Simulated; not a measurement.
**ZnSe: an internal coordinate against the cell**

Aim: map the energy of ZnSe (P4/nmm, No. 129; 4 atoms in the cell) over two coordinates, and find its wells, ridges and stiffness.

Program: an electronic-structure code. Level of theory: DFT LDA, scalar-relativistic, plane waves, PAW. These are calculated values, not measurements.

5 further runs of the same task are left out: 1 that didn't finish, 4 set aside as unsound or not needed.

### Step 1. Starting point

Symmetry: P4/nmm, No. 129, tetragonal system. The conventional cell has a = 3.982 Å, b = 3.982 Å, c = 5.256 Å, α = 90.00°, β = 90.00°, γ = 90.00°. Around Zn (site symmetry -4m2) lie 4 Se at 2.48 Å and 4 Zn at 2.82 Å. Se (site symmetry 4mm) has 4 Zn at 2.48 Å as nearest neighbours.

Coordinates:

```xyz
4
Lattice="3.9825 0.0000 0.0000 0.0000 3.9825 0.0000 0.0000 0.0000 5.2561" Properties=species:S:1:pos:R:3 pbc="T T T"
Zn    0.0000    0.0000    0.0000
Zn    1.9912    1.9912    0.0000
Se    0.0000    1.9912    1.4701
Se    1.9912    0.0000    3.7860
```

It goes back to an entry of the Materials Project, which need not be the stable form.

This cell was relaxed beforehand with the same method: volume 20.84 Å³/atom, gap on the mesh 1.56 eV.

### Step 2. Plan of the scan

Atoms count from 1 in the order of the input.

The energy is mapped over a free internal coordinate and the cell.

The axes are (1) shift of Se3 along [0 0 1], its symmetry partners moved as symmetry demands (measured in the relaxed cell): 5 values from −0.297 Å; (2) volume per atom at fixed shape: 5 values from 17.92 to 23.76 Å³.

Nothing else is relaxed (all other coordinates fixed). Energies count from the relaxed crystal. Points are written as (first, second).

Below, 8 of the grid's runs; all are launched alike.

### Step 3. Point (−0.297 Å, 20.84 Å³)

Input file input.yaml:

```yaml
crystal:
  lattice:
    - [3.9824792206, 0.0, 0.0]
    - [0.0, 3.9824792206, 0.0]
    - [0.0, 0.0, 5.2561416084]
  atoms:
    - { symbol: Zn, position: [0.0, 0.0, 0.0] }
    - { symbol: Zn, position: [0.5, 0.5, 0.0] }
    - { symbol: Se, position: [0.0, 0.5, 0.223195275] }
    - { symbol: Se, position: [0.5, 0.0, 0.776804725] }
basis:
  ecutwfc: 520.0
kpoints:
  mp_grid: { grid: [8, 8, 6] }
hamiltonian:
  xc: lda
  pseudopotentials: { kind: paw, paw: { folder: soft_1 } }
scf:
  occupations: { method: gaussian, width: 0.05 }
output:
  forces: true
  stress: true
  eigenvalues: true
```

Command:

```console
$ dft run input.yaml --threads 1 --pin off --max-ram 2048MiB --backend cpu --events-out ev --progress --plain --runs-dir out
```

Log (excerpt; [...] marks lines left out):

```text
Warning: <dir> the record states the generating functional pbe (its physics header spells it `PBE`), which answers neither for hamiltonian.xc's functional nor for the lda family's — results may be inconsistent (PPs are generated against a specific XC)
[...]
Warning: RAYON_NUM_THREADS=1 ignored (pool sized by the plan → 1); use --threads N
[...]
Pseudopotentials: kind: paw
Pseudopotential: Zn, paw, valence charge 12, recommended cutoff 420 eV (normal), <dir>
Pseudopotential: Se, paw, valence charge 16, recommended cutoff 420 eV (normal), <dir>
Functional definition: SPW92
[...]
Crystal: 4 atoms, lattice volume = 83.363 Å³
Basis set: ecut = 520 eV, 2283 PW (Γ)
Bands: 34, of which v1, the nominal top of the filled ones, is band 28 counted from 1 (27 counted from 0)
Symmetry: 16 space group operations
Space group: P4/nmm (ITA 129), of the structure as read, at distance tolerance 4.4e-5 Å
k-points: 60 of 384
[...]
SCF iter   1: F=—  HF=-17260.804938 eV  |F-HF|=—  |Δ(HF+E_count)|=         —  Δρ=5.96e-2  dr2=2.48e0  ethr=3.10e-3  ⟨swp⟩=6.7  Hψ=9433  notcnv=0
[...]
SCF iter   9: F=-17260.002881 eV  HF=-17260.002881 eV  |F-HF|=1.19e-8  |Δ(HF+E_count)|=   7.34e-7  Δρ=9.07e-6  dr2=4.66e-8  ethr=1.79e-10  ⟨swp⟩=6.5  Hψ=9377  notcnv=0
[...]
SCF converged after 9 iterations
Free energy (F): -17260.002881 eV
[...]
E sigma→0 (E₀):  -17260.002881 eV
Fermi energy:    8.031261 eV
[...]
--- Forces (eV/Å), atoms counted from 1 ---
  atom   1  Zn     0.00000000     0.00000000     0.00000000
  atom   2  Zn     0.00000000     0.00000000    -0.00000000
  atom   3  Se     0.00000000     0.00000000     3.44564065
  atom   4  Se     0.00000000     0.00000000    -3.44564065
[...]
--- Stress (GPa, compression-positive) ---
       16.100137       0.000000       0.000000
        0.000000      16.100137       0.000000
        0.000000       0.000000      14.269783
  P = ⅓ Tr σ = 15.4900 GPa (154.900 kbar)
--- Band table (eV; the first three rows and the last of 60) ---
[...]
```

Wall time 29 s (1 thread of Arm Neoverse N1, shared host); peak memory 0.44 GiB.

Energy on the map's scale: 254 meV/atom.

### Step 4. Point (0.000 Å, 19.38 Å³)

Input file input.yaml:

```yaml
crystal:
  lattice:
    - [3.8873025861, 0.0, 0.0]
    - [0.0, 3.8873025861, 0.0]
    - [0.0, 0.0, 5.13052592]
  atoms:
    - { symbol: Zn, position: [0.0, 0.0, 0.0] }
    - { symbol: Zn, position: [0.5, 0.5, 0.0] }
    - { symbol: Se, position: [0.0, 0.5, 0.2797006019] }
    - { symbol: Se, position: [0.5, 0.0, 0.7202993981] }
basis:
  ecutwfc: 520.0
kpoints:
  mp_grid: { grid: [8, 8, 6] }
hamiltonian:
  xc: lda
  pseudopotentials: { kind: paw, paw: { folder: soft_1 } }
scf:
  occupations: { method: gaussian, width: 0.05 }
output:
  forces: true
  stress: true
  eigenvalues: true
```

Command:

```console
$ dft run input.yaml --threads 1 --pin off --max-ram 2048MiB --backend cpu --events-out ev --progress --plain --runs-dir out
```

Log (excerpt; [...] marks lines left out):

```text
[...]
SCF converged after 9 iterations
Free energy (F): -17260.910175 eV
[...]
E sigma→0 (E₀):  -17260.910175 eV
Fermi energy:    9.416054 eV
[...]
--- Forces (eV/Å), atoms counted from 1 ---
  atom   1  Zn     0.00000000     0.00000000     0.00000000
  atom   2  Zn    -0.00000000     0.00000000     0.00000000
  atom   3  Se     0.00000000     0.00000000     0.83171388
  atom   4  Se    -0.00000000     0.00000000    -0.83171388
[...]
--- Stress (GPa, compression-positive) ---
        6.440808       0.000000      -0.000000
        0.000000       6.440808       0.000000
       -0.000000       0.000000       6.006487
  P = ⅓ Tr σ = 6.2960 GPa (62.960 kbar)
--- Band table (eV; the first three rows and the last of 60) ---
[...]
```

Wall time 27 s (1 thread of Arm Neoverse N1, shared host); peak memory 0.43 GiB.

That is 27 meV/atom from the zero.

### Step 5. Grid point (−0.148 Å, 20.84 Å³)

Input file input.yaml:

```yaml
crystal:
  lattice:
    - [3.9824792206, 0.0, 0.0]
    - [0.0, 3.9824792206, 0.0]
    - [0.0, 0.0, 5.2561416084]
  atoms:
    - { symbol: Zn, position: [0.0, 0.0, 0.0] }
    - { symbol: Zn, position: [0.5, 0.5, 0.0] }
    - { symbol: Se, position: [0.0, 0.5, 0.2514479384] }
    - { symbol: Se, position: [0.5, 0.0, 0.7485520616] }
basis:
  ecutwfc: 520.0
kpoints:
  mp_grid: { grid: [8, 8, 6] }
hamiltonian:
  xc: lda
  pseudopotentials: { kind: paw, paw: { folder: soft_1 } }
scf:
  occupations: { method: gaussian, width: 0.05 }
output:
  forces: true
  stress: true
  eigenvalues: true
```

Command:

```console
$ dft run input.yaml --threads 1 --pin off --max-ram 2048MiB --backend cpu --events-out ev --progress --plain --runs-dir out
```

Log (excerpt; [...] marks lines left out):

```text
[...]
SCF converged after 9 iterations
Free energy (F): -17260.768452 eV
[...]
E sigma→0 (E₀):  -17260.768452 eV
Fermi energy:    8.215866 eV
[...]
--- Forces (eV/Å), atoms counted from 1 ---
  atom   1  Zn     0.00000000     0.00000000     0.00000000
  atom   2  Zn     0.00000000     0.00000000     0.00000000
  atom   3  Se     0.00000000     0.00000000     1.70045602
  atom   4  Se     0.00000000     0.00000000    -1.70045602
[...]
--- Stress (GPa, compression-positive) ---
        6.374055       0.000000       0.000000
        0.000000       6.374055       0.000000
        0.000000       0.000000       7.754834
  P = ⅓ Tr σ = 6.8343 GPa (68.343 kbar)
--- Band table (eV; the first three rows and the last of 60) ---
[...]
```

Wall time 29 s (1 thread of Arm Neoverse N1, shared host); peak memory 0.44 GiB.

That is 62 meV/atom from the zero.

### Step 6. Grid point (−0.297 Å, 19.38 Å³)

Input file input.yaml:

```yaml
crystal:
  lattice:
    - [3.8873025861, 0.0, 0.0]
    - [0.0, 3.8873025861, 0.0]
    - [0.0, 0.0, 5.13052592]
  atoms:
    - { symbol: Zn, position: [0.0, 0.0, 0.0] }
    - { symbol: Zn, position: [0.5, 0.5, 0.0] }
    - { symbol: Se, position: [0.0, 0.5, 0.223195275] }
    - { symbol: Se, position: [0.5, 0.0, 0.776804725] }
basis:
  ecutwfc: 520.0
kpoints:
  mp_grid: { grid: [8, 8, 6] }
hamiltonian:
  xc: lda
  pseudopotentials: { kind: paw, paw: { folder: soft_1 } }
scf:
  occupations: { method: gaussian, width: 0.05 }
output:
  forces: true
  stress: true
  eigenvalues: true
```

Command:

```console
$ dft run input.yaml --threads 1 --pin off --max-ram 2048MiB --backend cpu --events-out ev --progress --plain --runs-dir out
```

Log (excerpt; [...] marks lines left out):

```text
[...]
SCF converged after 9 iterations
Free energy (F): -17259.264518 eV
[...]
E sigma→0 (E₀):  -17259.264518 eV
Fermi energy:    9.139747 eV
[...]
--- Forces (eV/Å), atoms counted from 1 ---
  atom   1  Zn     0.00000000     0.00000000     0.00000000
  atom   2  Zn    -0.00000000     0.00000000    -0.00000000
  atom   3  Se     0.00000000     0.00000000     4.86512726
  atom   4  Se    -0.00000000     0.00000000    -4.86512726
[...]
--- Stress (GPa, compression-positive) ---
       27.466437       0.000000      -0.000000
        0.000000      27.466437       0.000000
       -0.000000       0.000000      21.988455
  P = ⅓ Tr σ = 25.6404 GPa (256.404 kbar)
--- Band table (eV; the first three rows and the last of 60) ---
[...]
```

Wall time 27 s (1 thread of Arm Neoverse N1, shared host); peak memory 0.43 GiB.

Energy on the map's scale: 438 meV/atom.

### Step 7. The run at (0.148 Å, 20.84 Å³)

Input file input.yaml:

```yaml
crystal:
  lattice:
    - [3.9824792206, 0.0, 0.0]
    - [0.0, 3.9824792206, 0.0]
    - [0.0, 0.0, 5.2561416084]
  atoms:
    - { symbol: Zn, position: [0.0, 0.0, 0.0] }
    - { symbol: Zn, position: [0.5, 0.5, 0.0] }
    - { symbol: Se, position: [0.0, 0.5, 0.3079532654] }
    - { symbol: Se, position: [0.5, 0.0, 0.6920467346] }
basis:
  ecutwfc: 520.0
kpoints:
  mp_grid: { grid: [8, 8, 6] }
hamiltonian:
  xc: lda
  pseudopotentials: { kind: paw, paw: { folder: soft_1 } }
scf:
  occupations: { method: gaussian, width: 0.05 }
output:
  forces: true
  stress: true
  eigenvalues: true
```

Command:

```console
$ dft run input.yaml --threads 1 --pin off --max-ram 2048MiB --backend cpu --events-out ev --progress --plain --runs-dir out
```

Log (excerpt; [...] marks lines left out):

```text
Warning: <dir> the record states the generating functional pbe (its physics header spells it `PBE`), which answers neither for hamiltonian.xc's functional nor for the lda family's — results may be inconsistent (PPs are generated against a specific XC)
[...]
Warning: RAYON_NUM_THREADS=1 ignored (pool sized by the plan → 1); use --threads N
[...]
Pseudopotentials: kind: paw
Pseudopotential: Zn, paw, valence charge 12, recommended cutoff 420 eV (normal), <dir>
Pseudopotential: Se, paw, valence charge 16, recommended cutoff 420 eV (normal), <dir>
Functional definition: SPW92
[...]
Crystal: 4 atoms, lattice volume = 83.363 Å³
Basis set: ecut = 520 eV, 2283 PW (Γ)
Bands: 34, of which v1, the nominal top of the filled ones, is band 28 counted from 1 (27 counted from 0)
Symmetry: 16 space group operations
Space group: P4/nmm (ITA 129), of the structure as read, at distance tolerance 4.4e-5 Å
k-points: 60 of 384
[...]
SCF iter   1: F=—  HF=-17262.284296 eV  |F-HF|=—  |Δ(HF+E_count)|=         —  Δρ=6.85e-2  dr2=5.41e0  ethr=3.10e-3  ⟨swp⟩=6.5  Hψ=9152  notcnv=0
[...]
SCF iter   9: F=-17260.794897 eV  HF=-17260.794897 eV  |F-HF|=5.94e-8  |Δ(HF+E_count)|=   3.55e-7  Δρ=1.42e-5  dr2=9.25e-8  ethr=1.79e-10  ⟨swp⟩=3.1  Hψ=8659  notcnv=0
[...]
SCF converged after 9 iterations
Free energy (F): -17260.794897 eV
[...]
E sigma→0 (E₀):  -17260.794897 eV
Fermi energy:    8.237398 eV
[...]
--- Forces (eV/Å), atoms counted from 1 ---
  atom   1  Zn     0.00000000     0.00000000    -0.00000000
  atom   2  Zn     0.00000000     0.00000000     0.00000000
  atom   3  Se     0.00000000     0.00000000    -1.45090831
  atom   4  Se     0.00000000     0.00000000     1.45090831
[...]
--- Stress (GPa, compression-positive) ---
       -3.587237       0.000000       0.000000
        0.000000      -3.587237       0.000000
        0.000000       0.000000      -7.532869
  P = ⅓ Tr σ = -4.9024 GPa (-49.024 kbar)
--- Band table (eV; the first three rows and the last of 60) ---
[...]
```

Run time: 29 s. Hardware: 1 thread of Arm Neoverse N1, shared host; peak memory 0.44 GiB.

Energy on the map's scale: 56 meV/atom.

### Step 8. Point (0.297 Å, 19.38 Å³)

Input file input.yaml:

```yaml
crystal:
  lattice:
    - [3.8873025861, 0.0, 0.0]
    - [0.0, 3.8873025861, 0.0]
    - [0.0, 0.0, 5.13052592]
  atoms:
    - { symbol: Zn, position: [0.0, 0.0, 0.0] }
    - { symbol: Zn, position: [0.5, 0.5, 0.0] }
    - { symbol: Se, position: [0.0, 0.5, 0.3362059288] }
    - { symbol: Se, position: [0.5, 0.0, 0.6637940712] }
basis:
  ecutwfc: 520.0
kpoints:
  mp_grid: { grid: [8, 8, 6] }
hamiltonian:
  xc: lda
  pseudopotentials: { kind: paw, paw: { folder: soft_1 } }
scf:
  occupations: { method: gaussian, width: 0.05 }
output:
  forces: true
  stress: true
  eigenvalues: true
```

Command:

```console
$ dft run input.yaml --threads 1 --pin off --max-ram 2048MiB --backend cpu --events-out ev --progress --plain --runs-dir out
```

Log (excerpt; [...] marks lines left out):

```text
[...]
SCF converged after 9 iterations
Free energy (F): -17260.413904 eV
[...]
E sigma→0 (E₀):  -17260.413904 eV
Fermi energy:    9.424869 eV
[...]
--- Forces (eV/Å), atoms counted from 1 ---
  atom   1  Zn     0.00000000     0.00000000     0.00000000
  atom   2  Zn    -0.00000000     0.00000000    -0.00000000
  atom   3  Se     0.00000000     0.00000000    -2.28634673
  atom   4  Se    -0.00000000     0.00000000     2.28634673
[...]
--- Stress (GPa, compression-positive) ---
       -0.903069       0.000000      -0.000000
        0.000000      -0.903069       0.000000
       -0.000000       0.000000      -9.952667
  P = ⅓ Tr σ = -3.9196 GPa (-39.196 kbar)
--- Band table (eV; the first three rows and the last of 60) ---
[...]
```

Wall time 28 s (1 thread of Arm Neoverse N1, shared host); peak memory 0.43 GiB.

On the map this point reads 151 meV/atom.

### Step 9. Grid point (−0.148 Å, 19.38 Å³)

Changes to input.yaml since step 8:

```diff
@@ -8,4 +8,4 @@
     - { symbol: Zn, position: [0.5, 0.5, 0.0] }
-    - { symbol: Se, position: [0.0, 0.5, 0.3362059288] }
-    - { symbol: Se, position: [0.5, 0.0, 0.6637940712] }
+    - { symbol: Se, position: [0.0, 0.5, 0.2514479384] }
+    - { symbol: Se, position: [0.5, 0.0, 0.7485520616] }
 basis:
```

Command:

```console
$ dft run input.yaml --threads 1 --pin off --max-ram 2048MiB --backend cpu --events-out ev --progress --plain --runs-dir out
```

Log (excerpt; [...] marks lines left out):

```text
[...]
SCF converged after 9 iterations
Free energy (F): -17260.382443 eV
[...]
E sigma→0 (E₀):  -17260.382443 eV
Fermi energy:    9.343605 eV
[...]
--- Forces (eV/Å), atoms counted from 1 ---
  atom   1  Zn     0.00000000     0.00000000     0.00000000
  atom   2  Zn    -0.00000000     0.00000000    -0.00000000
  atom   3  Se     0.00000000     0.00000000     2.83373531
  atom   4  Se    -0.00000000     0.00000000    -2.83373531
[...]
--- Stress (GPa, compression-positive) ---
       14.880806       0.000000      -0.000000
        0.000000      14.880806       0.000000
       -0.000000       0.000000      14.785815
  P = ⅓ Tr σ = 14.8491 GPa (148.491 kbar)
--- Band table (eV; the first three rows and the last of 60) ---
[...]
```

It took 26 s on 1 thread of Arm Neoverse N1, shared host; peak memory 0.43 GiB.

On the map this point reads 159 meV/atom.

### Step 10. Grid point (0.148 Å, 19.38 Å³)

Changes to input.yaml since step 9:

```diff
@@ -8,4 +8,4 @@
     - { symbol: Zn, position: [0.5, 0.5, 0.0] }
-    - { symbol: Se, position: [0.0, 0.5, 0.2514479384] }
-    - { symbol: Se, position: [0.5, 0.0, 0.7485520616] }
+    - { symbol: Se, position: [0.0, 0.5, 0.3079532654] }
+    - { symbol: Se, position: [0.5, 0.0, 0.6920467346] }
 basis:
```

Command:

```console
$ dft run input.yaml --threads 1 --pin off --max-ram 2048MiB --backend cpu --events-out ev --progress --plain --runs-dir out
```

Log (excerpt; [...] marks lines left out):

```text
Warning: <dir> the record states the generating functional pbe (its physics header spells it `PBE`), which answers neither for hamiltonian.xc's functional nor for the lda family's — results may be inconsistent (PPs are generated against a specific XC)
[...]
Warning: RAYON_NUM_THREADS=1 ignored (pool sized by the plan → 1); use --threads N
[...]
Pseudopotentials: kind: paw
Pseudopotential: Zn, paw, valence charge 12, recommended cutoff 420 eV (normal), <dir>
Pseudopotential: Se, paw, valence charge 16, recommended cutoff 420 eV (normal), <dir>
Functional definition: SPW92
[...]
Crystal: 4 atoms, lattice volume = 77.528 Å³
Basis set: ecut = 520 eV, 2059 PW (Γ)
Bands: 34, of which v1, the nominal top of the filled ones, is band 28 counted from 1 (27 counted from 0)
Symmetry: 16 space group operations
Space group: P4/nmm (ITA 129), of the structure as read, at distance tolerance 4.3e-5 Å
k-points: 60 of 384
[...]
SCF iter   1: F=—  HF=-17262.332445 eV  |F-HF|=—  |Δ(HF+E_count)|=         —  Δρ=6.94e-2  dr2=5.20e0  ethr=3.10e-3  ⟨swp⟩=6.6  Hψ=9110  notcnv=0
[...]
SCF iter   9: F=-17260.889226 eV  HF=-17260.889226 eV  |F-HF|=6.99e-8  |Δ(HF+E_count)|=   4.04e-7  Δρ=1.37e-5  dr2=8.24e-8  ethr=1.79e-10  ⟨swp⟩=7.9  Hψ=9960  notcnv=0
[...]
SCF converged after 9 iterations
Free energy (F): -17260.889226 eV
[...]
E sigma→0 (E₀):  -17260.889226 eV
Fermi energy:    9.420579 eV
[...]
--- Forces (eV/Å), atoms counted from 1 ---
  atom   1  Zn     0.00000000     0.00000000     0.00000000
  atom   2  Zn    -0.00000000     0.00000000    -0.00000000
  atom   3  Se     0.00000000     0.00000000    -0.92070872
  atom   4  Se    -0.00000000     0.00000000     0.92070872
[...]
--- Stress (GPa, compression-positive) ---
        1.442689       0.000000      -0.000000
        0.000000       1.442689       0.000000
       -0.000000       0.000000      -2.684057
  P = ⅓ Tr σ = 0.0671 GPa (0.671 kbar)
--- Band table (eV; the first three rows and the last of 60) ---
[...]
```

Wall time 27 s (1 thread of Arm Neoverse N1, shared host); peak memory 0.43 GiB.

That is 32 meV/atom from the zero.

### Step 11. Energy over the grid

25 points were computed. Energies in meV/atom, from the relaxed crystal:

| volume per atom at fixed shape (Å³) ↓, shift of Se3 along [0 0 1], its symmetry partners moved alike (measured in the relaxed cell) (Å) → | −0.297 | −0.148 | 0.000 | 0.148 | 0.297 |
| --- | --- | --- | --- | --- | --- |
| 23.76 | 97 | 35 | 73 | 201 | 395 |
| 22.30 | 147 | 27 | 21 | 116 | 292 |
| 20.84 | 254 | 62 | 0 | 56 | 206 |
| 19.38 | 438 | 159 | 27 | 32 | 151 |
| 17.92 | 734 | 344 | 124 | 65 | 142 |

On the same grid, pressure (GPa):

```
volume per atom at fixed shape (Å³) ↓, shift of Se3 along [0 0 1], its symmetry partners moved alike (measured in the relaxed cell) (Å) →  −0.297  −0.148  0.000  0.148  0.297
                                                                                                                                    23.76     3.1    −2.7   −7.1  −10.3  −12.1
                                                                                                                                    22.30     8.3     1.2   −4.3   −8.2  −10.5
                                                                                                                                    20.84    15.5     6.8    0.0   −4.9   −8.0
                                                                                                                                    19.38    25.6    14.8    6.3    0.1   −3.9
                                                                                                                                    17.92    40.1    26.5   15.6    7.6    2.4
```

The band gap on the k-mesh (eV) at each point:

| volume per atom at fixed shape (Å³) ↓, shift of Se3 along [0 0 1], its symmetry partners moved alike (measured in the relaxed cell) (Å) → | −0.297 | −0.148 | 0.000 | 0.148 | 0.297 |
| --- | --- | --- | --- | --- | --- |
| 23.76 | 0.72 | 1.04 | 1.31 | 0.77 | 0.18 |
| 22.30 | 0.76 | 1.08 | 1.42 | 0.86 | 0.24 |
| 20.84 | 0.80 | 1.11 | 1.56 | 0.97 | 0.32 |
| 19.38 | 0.82 | 1.12 | 1.61 | 1.11 | 0.42 |
| 17.92 | 0.84 | 1.10 | 1.61 | 1.28 | 0.55 |

### Step 12. Results

```
                   quantity                                                                                  value
               lowest point                                                        (0.000 Å, 20.84 Å³), 0 meV/atom
     highest computed point                                    (−0.297 Å, 17.92 Å³), 734 meV/atom above the lowest
             pressure (GPa)  −12.1 at (0.297 Å, 23.76 Å³) to 40.1 at (−0.297 Å, 17.92 Å³); 0.0 at the lowest point
band gap on the k-mesh (eV)   0.18 at (0.297 Å, 23.76 Å³) to 1.61 at (0.000 Å, 17.92 Å³); 1.56 at the lowest point
        time for all points                                                        13 min on 1 thread, shared host
```

The lowest computed point is at (0.000 Å, 20.84 Å³), which is the relaxed crystal itself. No other kind of well shows on this grid. The highest computed point, (−0.297 Å, 17.92 Å³), lies 734 meV/atom above the lowest. Round the minimum the valley is strongly tilted: raising the first coordinate shifts the best value of volume per atom at fixed shape downwards (coupling k₁₂/√(k₁₁k₂₂) about 0.7). A rigid map gives upper bounds: relaxing the other coordinates can only lower a point.

The gaps are Kohn-Sham values of a semilocal functional, not quasiparticle or optical gaps. Such gaps usually fall short of the measured ones.
